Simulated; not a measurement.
## Rb$_{2}$S: input, output and frames of a trajectory

These are results of DFT PBE, scalar-relativistic, plane waves, PAW, not measurements. Settings: plane waves to 420 eV, k-mesh 2×2×1 (shifted by 0.5, 0.5, 0.0 steps), Fermi–Dirac smearing 0.02 eV. The mesh is coarse. No spin polarisation.

18 atoms, starting at 1.00 times the perfect crystal's volume (space group Fm-3m, the cell as given, not relaxed at this level); Langevin thermostat at 200 K (friction 0.02 fs⁻¹), fixed cell; 26 steps of 3 fs. The run is short and not equilibrated.

The calculation finished and met its thresholds.

It took 94 s on 4 threads of Intel(R) Xeon(R) Platinum 8259CL CPU @ 2.50GHz (Skylake/Cascade Lake), on a shared host, peak memory 1.1 GiB.

Command:
```bash
dft run input.yaml --threads 4 --pin off --max-ram 5120MiB --backend cpu --events-out ev --progress --plain --runs-dir out
```

Input:
```yaml
crystal:
  lattice:
    - [-3.825, -3.825, 7.65]
    - [3.825, -7.65, 3.825]
    - [3.825, 3.825, 7.65]
  atoms:
    - { symbol: Rb, position: [0.875, 0.0, 0.375] }
    - { symbol: Rb, position: [0.2083333333, 0.3333333333, 0.375] }
    - { symbol: Rb, position: [0.5416666667, 0.6666666667, 0.375] }
    - { symbol: Rb, position: [0.0416666667, 0.6666666667, 0.875] }
    - { symbol: Rb, position: [0.375, 0.0, 0.875] }
    - { symbol: Rb, position: [0.7083333333, 0.3333333333, 0.875] }
    - { symbol: Rb, position: [0.625, 1.0, 0.125] }
    - { symbol: Rb, position: [0.9583333333, 0.3333333333, 0.125] }
    - { symbol: Rb, position: [0.2916666667, 0.6666666667, 0.125] }
    - { symbol: Rb, position: [0.7916666667, 0.6666666667, 0.625] }
    - { symbol: Rb, position: [0.125, 0.0, 0.625] }
    - { symbol: Rb, position: [0.4583333333, 0.3333333333, 0.625] }
    - { symbol: S, position: [0.0, 0.0, 0.0] }
    - { symbol: S, position: [0.3333333333, 0.3333333333, 0.0] }
    - { symbol: S, position: [0.6666666667, 0.6666666667, 0.0] }
    - { symbol: S, position: [0.1666666667, 0.6666666667, 0.5] }
    - { symbol: S, position: [0.5, 0.0, 0.5] }
    - { symbol: S, position: [0.8333333333, 0.3333333333, 0.5] }
basis:
  ecutwfc: 420
kpoints:
  mp_grid: { grid: [2, 2, 1], shift: [0.5, 0.5, 0.0] }
hamiltonian:
  xc: pbe
scf:
  occupations: { method: fermi_dirac, width: 0.02 }
  lower_state_search: "off"
  convergence: { dr2_threshold: 1.0e-07 }
output:
  forces: true
  stress: true
md:
  timestep: 3.0
  n_steps: 26
  ensemble: nvt_langevin
  temperature: 200.0
  initial_velocities: maxwell_boltzmann
  seed: 33568
  friction: 0.02
```

Output (its end):
```
...
SCF converged after 6 iterations
Free energy (F): -44638.291294 eV
Harris-Foulkes:  -44638.291294 eV  (|F-HF|=1.18e-8)
Internal energy: -44638.291294 eV  (E = F + TS)
E sigma→0 (E₀):  -44638.291294 eV
Fermi energy:    4.797546 eV
--- Per-component energies (eV) ---
  E_band       = -987.102345
  E_kinetic    = 2966.272681
  E_local      = -7625.806000  (includes V_loc(G=0)·N_el)
  E_nonlocal   = 2249.109681
  E_hartree    = 2040.284303
  E_xc         = -2162.487349
  E_vxc        = -2184.398722  (∫ρ·V_xc dr)
  E_paw        = -35017.616434  (= ΣΔE_a)
  E_vpaw       = -472.848802  (= ΣTr[D̂ρ^β])
  E_aug_tail   = -0.000000  (compensation charges beyond the density's cutoff)
  E_ewald      = -7088.048176
  E_smearing   = -0.000000  (= −TS)
  E_closure    = 0.000000  (closes the sum)
  Σ components = -44638.291294   (vs F -44638.291294, Δ=0.00e0)
--- Forces (eV/Å), atoms counted from 1 ---
  atom   1  Rb    -0.25807616    -0.09571792    -0.27386680
  atom   2  Rb     0.06259025    -0.18155510     0.09913690
  atom   3  Rb     0.10424351     0.15964979    -0.15479075
  atom   4  Rb    -0.03670087    -0.14294163    -0.14167279
  atom   5  Rb     0.20760935     0.24245632     0.14040975
  atom   6  Rb     0.11145092    -0.07576898     0.14703051
  atom   7  Rb     0.03011029    -0.25135908     0.02193561
  atom   8  Rb    -0.00192579     0.25535962    -0.45358784
  atom   9  Rb     0.11328707    -0.24395727     0.23799174
  atom  10  Rb    -0.08787168     0.17192394     0.07034783
  atom  11  Rb     0.03401624    -0.08199707    -0.11244453
  atom  12  Rb     0.14508186    -0.18236787     0.13908955
  atom  13  S     -0.05037318     0.37486809     0.32340289
  atom  14  S     -0.31964663    -0.08379193    -0.19977570
  atom  15  S      0.00368712    -0.13201385     0.02060209
  atom  16  S     -0.09409017     0.14162666    -0.05771168
  atom  17  S     -0.25382795     0.23576455     0.12965612
  atom  18  S      0.29044867    -0.11017262     0.06423315
  max |Σ_I F_I| component: 1.40e-5 eV/Å
--- Stress (GPa, compression-positive) ---
        1.439707       0.066723       0.077640
        0.066723       1.420844       0.015739
        0.077640       0.015739       1.528190
  P = ⅓ Tr σ = 1.4629 GPa (14.629 kbar)
--- MD trajectory: 26 steps, t = 0.0 → 78.0 fs ---
  final state: T = 175.1 K   F+E_penalty+E_count = -44638.29129372 eV   E_kin = 0.407493 eV
```

Frames along the run (Å, eV/Å; dE is the potential energy from the first frame):

```xyz
18
Lattice="-3.825 -3.825 7.650 3.825 -7.650 3.825 3.825 3.825 7.650" Properties=species:S:1:pos:R:3:forces:R:3 pbc="T T T" time_fs=0.00 dE_eV=0.0000 T_K=189
Rb   -1.913   -1.913    9.562    0.008    0.008   -0.010
Rb    1.913   -1.913    5.737    0.008    0.008   -0.010
Rb    1.913   -5.737    9.562    0.008    0.008   -0.010
Rb    5.737   -1.913    9.562    0.008    0.008   -0.010
Rb    1.913    1.913    9.562    0.008    0.008   -0.010
Rb    1.913   -1.913   13.387    0.008    0.008   -0.010
Rb    1.913   -9.562    9.562   -0.008   -0.008    0.010
Rb   -1.913   -5.737    9.562   -0.008   -0.008    0.010
Rb    1.913   -5.737    5.737   -0.008   -0.008    0.010
Rb    1.913   -5.737   13.387   -0.008   -0.008    0.010
Rb    1.913    1.913    5.737   -0.008   -0.008    0.010
Rb    1.913   -1.913    9.562   -0.008   -0.008    0.010
S     0.000    0.000    0.000    0.000    0.000    0.000
S     0.000   -3.825    3.825    0.000    0.000    0.000
S     0.000   -7.650    7.650    0.000    0.000    0.000
S     3.825   -3.825    7.650    0.000    0.000    0.000
S     0.000    0.000    7.650    0.000    0.000    0.000
S     0.000   -3.825   11.475    0.000    0.000    0.000
18
Lattice="-3.825 -3.825 7.650 3.825 -7.650 3.825 3.825 3.825 7.650" Properties=species:S:1:pos:R:3:forces:R:3 pbc="T T T" time_fs=6.00 dE_eV=0.0069 T_K=182
Rb   -1.915   -1.912    9.572    0.004    0.009   -0.023
Rb    1.914   -1.902    5.734    0.008   -0.028    0.009
Rb    1.903   -5.744    9.568    0.026    0.035   -0.013
Rb    5.741   -1.900    9.559    0.010   -0.034   -0.007
Rb    1.919    1.900    9.561    0.024    0.042    0.005
Rb    1.910   -1.909   13.372    0.008   -0.009    0.029
Rb    1.910   -9.554    9.563    0.017   -0.032    0.015
Rb   -1.916   -5.746    9.582   -0.010    0.008   -0.036
Rb    1.908   -5.740    5.732    0.016   -0.019    0.042
Rb    1.916   -5.752   13.381   -0.019    0.021    0.032
Rb    1.911    1.905    5.734   -0.006    0.029    0.032
Rb    1.915   -1.896    9.550   -0.008   -0.060    0.044
S     0.011    0.011   -0.002   -0.021   -0.044    0.006
S     0.020   -3.854    3.839   -0.059    0.093   -0.030
S     0.002   -7.646    7.659   -0.009   -0.022   -0.045
S     3.818   -3.824    7.667    0.013    0.003   -0.041
S     0.013   -0.005    7.659   -0.038    0.020   -0.025
S    -0.014   -3.823   11.472    0.043   -0.010    0.006
18
Lattice="-3.825 -3.825 7.650 3.825 -7.650 3.825 3.825 3.825 7.650" Properties=species:S:1:pos:R:3:forces:R:3 pbc="T T T" time_fs=15.00 dE_eV=0.0418 T_K=201
Rb   -1.910   -1.911    9.588   -0.027   -0.004   -0.054
Rb    1.919   -1.888    5.733    0.007   -0.067    0.045
Rb    1.888   -5.749    9.576    0.049    0.075   -0.018
Rb    5.748   -1.884    9.561    0.027   -0.095   -0.023
Rb    1.929    1.875    9.563    0.046    0.101    0.017
Rb    1.903   -1.902   13.349    0.019   -0.037    0.087
Rb    1.912   -9.540    9.559    0.041   -0.073    0.034
Rb   -1.916   -5.767    9.619   -0.010    0.050   -0.120
Rb    1.905   -5.743    5.721    0.063   -0.050    0.101
Rb    1.923   -5.771   13.370   -0.039    0.070    0.070
Rb    1.909    1.901    5.726   -0.018    0.065    0.073
Rb    1.923   -1.875    9.536   -0.005   -0.127    0.090
S     0.022    0.008   -0.006   -0.022   -0.049    0.026
S     0.061   -3.889    3.857   -0.174    0.201   -0.060
S     0.009   -7.639    7.666   -0.024   -0.057   -0.088
S     3.813   -3.820    7.694    0.019    0.004   -0.100
S     0.031   -0.009    7.675   -0.092    0.035   -0.070
S    -0.044   -3.813   11.476    0.139   -0.041   -0.010
18
Lattice="-3.825 -3.825 7.650 3.825 -7.650 3.825 3.825 3.825 7.650" Properties=species:S:1:pos:R:3:forces:R:3 pbc="T T T" time_fs=21.00 dE_eV=0.0790 T_K=182
Rb   -1.897   -1.912    9.591   -0.064   -0.012   -0.058
Rb    1.922   -1.879    5.728    0.009   -0.094    0.075
Rb    1.880   -5.761    9.584    0.066    0.118   -0.033
Rb    5.752   -1.874    9.564    0.046   -0.133   -0.045
Rb    1.933    1.858    9.563    0.064    0.145    0.028
Rb    1.898   -1.896   13.334    0.031   -0.055    0.113
Rb    1.918   -9.534    9.558    0.044   -0.094    0.037
Rb   -1.914   -5.782    9.637   -0.007    0.085   -0.170
Rb    1.900   -5.745    5.710    0.111   -0.072    0.152
Rb    1.925   -5.783   13.367   -0.044    0.100    0.090
Rb    1.906    1.896    5.723   -0.024    0.093    0.085
Rb    1.927   -1.858    9.528    0.008   -0.175    0.118
S     0.027    0.000   -0.012   -0.015   -0.038    0.040
S     0.095   -3.904    3.863   -0.280    0.257   -0.072
S     0.011   -7.630    7.666   -0.025   -0.093   -0.102
S     3.811   -3.809    7.708    0.020   -0.026   -0.131
S     0.042   -0.008    7.682   -0.128    0.030   -0.092
S    -0.056   -3.815   11.483    0.187   -0.036   -0.036
18
Lattice="-3.825 -3.825 7.650 3.825 -7.650 3.825 3.825 3.825 7.650" Properties=species:S:1:pos:R:3:forces:R:3 pbc="T T T" time_fs=27.00 dE_eV=0.1237 T_K=182
Rb   -1.883   -1.915    9.597   -0.103   -0.020   -0.074
Rb    1.921   -1.868    5.720    0.018   -0.121    0.109
Rb    1.873   -5.774    9.591    0.078    0.156   -0.051
Rb    5.756   -1.868    9.564    0.058   -0.158   -0.057
Rb    1.936    1.840    9.557    0.078    0.187    0.037
Rb    1.893   -1.892   13.315    0.042   -0.064    0.139
Rb    1.916   -9.526    9.555    0.051   -0.115    0.036
Rb   -1.912   -5.798    9.652   -0.002    0.122   -0.220
Rb    1.892   -5.745    5.697    0.166   -0.100    0.203
Rb    1.929   -5.795   13.370   -0.053    0.119    0.088
Rb    1.904    1.892    5.722   -0.031    0.116    0.088
Rb    1.931   -1.844    9.522    0.024   -0.216    0.137
S     0.033   -0.008   -0.025   -0.017   -0.025    0.077
S     0.124   -3.910    3.873   -0.379    0.293   -0.110
S     0.006   -7.625    7.656   -0.008   -0.117   -0.099
S     3.812   -3.796    7.720    0.012   -0.062   -0.152
S     0.050   -0.015    7.678   -0.162    0.046   -0.085
S    -0.065   -3.816   11.489    0.228   -0.041   -0.066
18
Lattice="-3.825 -3.825 7.650 3.825 -7.650 3.825 3.825 3.825 7.650" Properties=species:S:1:pos:R:3:forces:R:3 pbc="T T T" time_fs=36.00 dE_eV=0.1829 T_K=170
Rb   -1.865   -1.920    9.614   -0.157   -0.037   -0.116
Rb    1.926   -1.846    5.710    0.026   -0.173    0.141
Rb    1.875   -5.788    9.601    0.068    0.184   -0.079
Rb    5.765   -1.861    9.565    0.057   -0.177   -0.057
Rb    1.937    1.816    9.539    0.093    0.232    0.056
Rb    1.895   -1.891   13.289    0.047   -0.070    0.168
Rb    1.911   -9.506    9.548    0.054   -0.174    0.036
Rb   -1.911   -5.816    9.671    0.011    0.162   -0.294
Rb    1.888   -5.733    5.683    0.214   -0.148    0.245
Rb    1.934   -5.808   13.373   -0.059    0.131    0.085
Rb    1.898    1.889    5.727   -0.017    0.117    0.081
Rb    1.927   -1.838    9.513    0.061   -0.251    0.163
S     0.039   -0.036   -0.054   -0.021    0.043    0.151
S     0.142   -3.902    3.880   -0.442    0.294   -0.138
S     0.002   -7.626    7.642    0.016   -0.110   -0.102
S     3.826   -3.789    7.746   -0.022   -0.078   -0.210
S     0.056   -0.043    7.668   -0.203    0.107   -0.061
S    -0.072   -3.818   11.486    0.274   -0.053   -0.071
18
Lattice="-3.825 -3.825 7.650 3.825 -7.650 3.825 3.825 3.825 7.650" Properties=species:S:1:pos:R:3:forces:R:3 pbc="T T T" time_fs=42.00 dE_eV=0.2175 T_K=160
Rb   -1.852   -1.923    9.624   -0.182   -0.041   -0.145
Rb    1.932   -1.834    5.709    0.037   -0.202    0.141
Rb    1.880   -5.798    9.607    0.059    0.197   -0.100
Rb    5.770   -1.855    9.569    0.059   -0.180   -0.062
Rb    1.938    1.802    9.527    0.099    0.258    0.067
Rb    1.896   -1.889   13.272    0.054   -0.076    0.183
Rb    1.908   -9.500    9.544    0.056   -0.193    0.033
Rb   -1.908   -5.822    9.679    0.019    0.183   -0.332
Rb    1.891   -5.721    5.672    0.226   -0.175    0.268
Rb    1.937   -5.812   13.372   -0.055    0.130    0.085
Rb    1.894    1.890    5.732    0.004    0.105    0.069
Rb    1.929   -1.838    9.507    0.080   -0.268    0.172
S     0.043   -0.054   -0.072   -0.025    0.090    0.198
S     0.146   -3.887    3.883   -0.451    0.264   -0.151
S     0.003   -7.626    7.631    0.021   -0.107   -0.097
S     3.844   -3.796    7.761   -0.059   -0.056   -0.243
S     0.066   -0.060    7.654   -0.245    0.140   -0.018
S    -0.074   -3.816   11.483    0.303   -0.069   -0.069
18
Lattice="-3.825 -3.825 7.650 3.825 -7.650 3.825 3.825 3.825 7.650" Properties=species:S:1:pos:R:3:forces:R:3 pbc="T T T" time_fs=51.00 dE_eV=0.2610 T_K=156
Rb   -1.822   -1.927    9.639   -0.236   -0.033   -0.199
Rb    1.941   -1.820    5.711    0.055   -0.231    0.128
Rb    1.882   -5.811    9.606    0.061    0.201   -0.122
Rb    5.778   -1.848    9.577    0.045   -0.177   -0.079
Rb    1.930    1.793    9.505    0.127    0.277    0.094
Rb    1.895   -1.889   13.260    0.069   -0.086    0.180
Rb    1.906   -9.490    9.541    0.058   -0.221    0.022
Rb   -1.900   -5.824    9.690    0.002    0.184   -0.383
Rb    1.898   -5.700    5.654    0.232   -0.211    0.291
Rb    1.947   -5.822   13.371   -0.066    0.128    0.073
Rb    1.895    1.895    5.746    0.013    0.077    0.031
Rb    1.940   -1.847    9.505    0.092   -0.264    0.170
S     0.055   -0.079   -0.099   -0.045    0.167    0.269
S     0.136   -3.854    3.893   -0.424    0.195   -0.187
S     0.006   -7.635    7.605    0.020   -0.082   -0.067
S     3.864   -3.812    7.765   -0.084   -0.013   -0.241
S     0.082   -0.084    7.635   -0.291    0.189    0.041
S    -0.081   -3.814   11.469    0.371   -0.098   -0.022
18
Lattice="-3.825 -3.825 7.650 3.825 -7.650 3.825 3.825 3.825 7.650" Properties=species:S:1:pos:R:3:forces:R:3 pbc="T T T" time_fs=57.00 dE_eV=0.2794 T_K=142
Rb   -1.807   -1.927    9.649   -0.255   -0.041   -0.220
Rb    1.952   -1.811    5.710    0.046   -0.242    0.133
Rb    1.882   -5.815    9.603    0.060    0.198   -0.133
Rb    5.786   -1.848    9.583    0.030   -0.166   -0.093
Rb    1.919    1.794    9.496    0.145    0.278    0.111
Rb    1.898   -1.886   13.255    0.073   -0.098    0.177
Rb    1.907   -9.484    9.539    0.051   -0.236    0.019
Rb   -1.902   -5.821    9.696    0.000    0.179   -0.411
Rb    1.910   -5.683    5.648    0.212   -0.229    0.290
Rb    1.957   -5.831   13.361   -0.080    0.139    0.085
Rb    1.897    1.903    5.755    0.010    0.039    0.003
Rb    1.946   -1.852    9.503    0.098   -0.258    0.164
S     0.052   -0.102   -0.105   -0.031    0.236    0.289
S     0.129   -3.833    3.896   -0.401    0.142   -0.196
S     0.007   -7.633    7.591    0.018   -0.083   -0.042
S     3.872   -3.824    7.759   -0.084    0.024   -0.225
S     0.084   -0.094    7.627   -0.293    0.196    0.059
S    -0.080   -3.821   11.464    0.400   -0.078   -0.008
18
Lattice="-3.825 -3.825 7.650 3.825 -7.650 3.825 3.825 3.825 7.650" Properties=species:S:1:pos:R:3:forces:R:3 pbc="T T T" time_fs=63.00 dE_eV=0.2938 T_K=135
Rb   -1.794   -1.921    9.657   -0.264   -0.056   -0.237
Rb    1.963   -1.807    5.705    0.041   -0.231    0.133
Rb    1.882   -5.817    9.601    0.062    0.201   -0.147
Rb    5.795   -1.845    9.590    0.011   -0.162   -0.115
Rb    1.908    1.798    9.491    0.158    0.271    0.115
Rb    1.897   -1.884   13.255    0.092   -0.101    0.163
Rb    1.907   -9.480    9.533    0.049   -0.248    0.022
Rb   -1.903   -5.821    9.699    0.007    0.195   -0.427
Rb    1.924   -5.667    5.644    0.190   -0.244    0.289
Rb    1.964   -5.831   13.352   -0.088    0.145    0.094
Rb    1.899    1.919    5.764    0.003   -0.012   -0.030
Rb    1.948   -1.856    9.496    0.111   -0.249    0.159
S     0.052   -0.120   -0.111   -0.024    0.299    0.316
S     0.126   -3.818    3.896   -0.394    0.101   -0.198
S     0.007   -7.623    7.583    0.016   -0.100   -0.031
S     3.878   -3.834    7.748   -0.079    0.067   -0.200
S     0.082   -0.098    7.613   -0.274    0.202    0.086
S    -0.067   -3.819   11.457    0.384   -0.076    0.007
18
Lattice="-3.825 -3.825 7.650 3.825 -7.650 3.825 3.825 3.825 7.650" Properties=species:S:1:pos:R:3:forces:R:3 pbc="T T T" time_fs=72.00 dE_eV=0.2999 T_K=151
Rb   -1.780   -1.915    9.665   -0.266   -0.078   -0.261
Rb    1.971   -1.803    5.702    0.054   -0.203    0.115
Rb    1.874   -5.807    9.591    0.083    0.181   -0.147
Rb    5.812   -1.840    9.600   -0.019   -0.151   -0.135
Rb    1.889    1.808    9.481    0.183    0.256    0.125
Rb    1.899   -1.883   13.257    0.115   -0.087    0.145
Rb    1.912   -9.476    9.525    0.035   -0.248    0.020
Rb   -1.897   -5.826    9.702    0.008    0.231   -0.442
Rb    1.943   -5.650    5.644    0.141   -0.240    0.253
Rb    1.970   -5.836   13.347   -0.087    0.159    0.087
Rb    1.892    1.938    5.783    0.015   -0.059   -0.083
Rb    1.947   -1.869    9.488    0.131   -0.213    0.145
S     0.061   -0.131   -0.113   -0.042    0.346    0.337
S     0.113   -3.781    3.894   -0.351   -0.015   -0.194
S     0.015   -7.608    7.569   -0.003   -0.130   -0.009
S     3.891   -3.848    7.719   -0.088    0.129   -0.125
S     0.076   -0.105    7.593   -0.251    0.222    0.132
S    -0.046   -3.809   11.449    0.341   -0.099    0.040
18
Lattice="-3.825 -3.825 7.650 3.825 -7.650 3.825 3.825 3.825 7.650" Properties=species:S:1:pos:R:3:forces:R:3 pbc="T T T" time_fs=78.00 dE_eV=0.3094 T_K=175
Rb   -1.774   -1.914    9.674   -0.258   -0.096   -0.274
Rb    1.978   -1.798    5.704    0.063   -0.182    0.099
Rb    1.866   -5.799    9.589    0.104    0.160   -0.155
Rb    5.821   -1.839    9.606   -0.037   -0.143   -0.142
Rb    1.876    1.816    9.476    0.208    0.242    0.140
Rb    1.905   -1.881   13.256    0.111   -0.076    0.147
Rb    1.913   -9.469    9.524    0.030   -0.251    0.022
Rb   -1.887   -5.832    9.709   -0.002    0.255   -0.454
Rb    1.953   -5.638    5.642    0.113   -0.244    0.238
Rb    1.975   -5.842   13.352   -0.088    0.172    0.070
Rb    1.882    1.949    5.795    0.034   -0.082   -0.112
Rb    1.948   -1.879    9.485    0.145   -0.182    0.139
S     0.065   -0.141   -0.105   -0.050    0.375    0.323
S     0.105   -3.754    3.897   -0.320   -0.084   -0.200
S     0.014   -7.603    7.560    0.004   -0.132    0.021
S     3.898   -3.851    7.695   -0.094    0.142   -0.058
S     0.076   -0.111    7.592   -0.254    0.236    0.130
S    -0.022   -3.804   11.445    0.290   -0.110    0.064
```